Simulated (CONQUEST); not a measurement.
The system is ZnO (zincite).

```
CELL_PARAMETERS angstrom
3.24931 0.00000 0.00000
0.00000 5.20571 0.00000
0.00000 0.00000 5.62797
ATOMIC_POSITIONS crystal
Zn 0.00000 0.00000 0.33333
Zn 0.50000 0.00000 0.83333
Zn 0.00000 0.50000 0.66667
Zn 0.50000 0.50000 0.16667
O 0.00000 0.87901 0.66667
O 0.50000 0.87901 0.16667
O 0.00000 0.37901 0.33333
O 0.50000 0.37901 0.83333
```

Base run:

```yaml
Program: CONQUEST 1.3
Functional: PBE
Potentials_or_basis: PseudoDojo NC PBE, SZ, grid cutoff 150 Ha
k_mesh: 8 × 5 × 5
Occupations: fermi-dirac, width 0.05 eV
Spin: no spin polarisation
```

Its results: band gap on the k mesh none (metal or under the smearing width); pressure 23.8 GPa.

**Question.** After a change of settings the same cell gave: band gap on the k mesh 0.74 eV; pressure 1.4 GPa. Which change was it?
A. potentials or basis from PseudoDojo NC PBE, SZ, grid cutoff 150 Ha to PseudoDojo NC PBE, DZP, grid cutoff 150 Ha
B. potentials or basis from PseudoDojo NC PBE, SZ, grid cutoff 150 Ha to PseudoDojo NC PBE, SZP, grid cutoff 150 Ha
C. potentials or basis from PseudoDojo NC PBE, SZ, grid cutoff 150 Ha to PseudoDojo NC PBE, DZ, grid cutoff 150 Ha

**Answer.** C.

Caveats: the atomic basis is small; the real-space grid is too coarse here: the forces don't sum to zero and aren't listed, and the energy moves when atoms move against the grid; the basis of atomic orbitals isn't converged, which shifts pressures, moduli and gaps; so large a pressure means that the cell lies far from this level's equilibrium, or that cutoff or potentials fall short (some runs); the box holds several primitive cells, so bands are folded and the points are those of the box's own zone (some runs).

Timing: 4 timed runs behind this (PBE single point) needed 21 to 92 s of wall time each, on one thread of Intel Xeon Platinum 8488C (Sapphire Rapids). Launch command: `Conquest`. The hosts were shared, so the times are rough.
